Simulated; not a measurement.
Runs of the program on InP. The structure is cubic, space group Fm-3m (No. 225). The conventional cell has a = 5.538 Å, b = 5.538 Å, c = 5.538 Å, α = 90.00°, β = 90.00°, γ = 90.00°. In (site symmetry m-3m) is surrounded by 6 P at 2.77 Å. P (site symmetry m-3m) has 6 In at 2.77 Å as nearest neighbours. Measurements of this composition are mostly on another form, of space group No. 216.

```csv
task,level,cell,smearing,gap on the mesh (eV),pressure (GPa),relaxed volume (Å³/atom)
relaxation of cell and atoms,revPBE+D3(BJ),relaxed,fermi-dirac 0.05 eV,none,0.0,20.04
relaxation of cell and atoms,revPBE+D4,relaxed,fermi-dirac 0.05 eV,none,0.0,20.20
single point,PBE,as given,gaussian 0.029 eV,none,-0.1,-
relaxation of cell and atoms,RPBE+D3(BJ),relaxed,fermi-dirac 0.05 eV,none,0.0,(a)
single point,PBE,as given,gaussian 0.03 eV,none,-0.1,-
relaxation of cell and atoms,RPBE+D4,relaxed,fermi-dirac 0.05 eV,none,0.0,20.20
relaxation of cell and atoms,PBEsol+D4,relaxed,fermi-dirac 0.05 eV,none,0.0,19.88
relaxation of cell and atoms,BLYP+D4,relaxed,fermi-dirac 0.05 eV,none,0.0,21.10
```

Alike in all rows: potentials or basis built-in PAW; no spin polarisation; k mesh 8 × 8 × 8; cutoff (eV) 420.

Problem. Fill in the values left out.

Solution. (a) 17.47.

Caveats: the plane-wave basis is chosen anew once the cell has moved, so the energies of steps on either side of that aren't comparable (some runs); pairwise dispersion overbinds metals, which lowers pressure and volume (some runs); the PAW data sets come from PBE, with cores solved anew for the run's functional, which leaves a small shift of forces and pressure (some runs); the volume moved by over 15 % (some runs).

A k mesh can miss the band edges, and the runs leave out spin-orbit coupling on In.

A gap of «none» marks a metal or a gap under the smearing width.

Wall time of the runs with 2 atoms in the input: PBE single point (2 runs), 0.63 to 0.81 s each; BLYP+D4 cell relaxation, 2.6 s; revPBE+D3(BJ) cell relaxation, 3 s; RPBE+D4 cell relaxation, 3.3 s; revPBE+D4 cell relaxation, 3.4 s; RPBE+D3(BJ) cell relaxation, 3.5 s; PBEsol+D4 cell relaxation, 4.1 s. They ran on 2 threads of Arm Neoverse V2. Launch command: `dft run input.yaml --threads 2 --pin off --max-ram 5632MiB --backend cpu --events-out ev --progress --plain --runs-dir out`. This isn't a like-for-like benchmark. The hosts were shared, so the times are rough. The program was a development build.
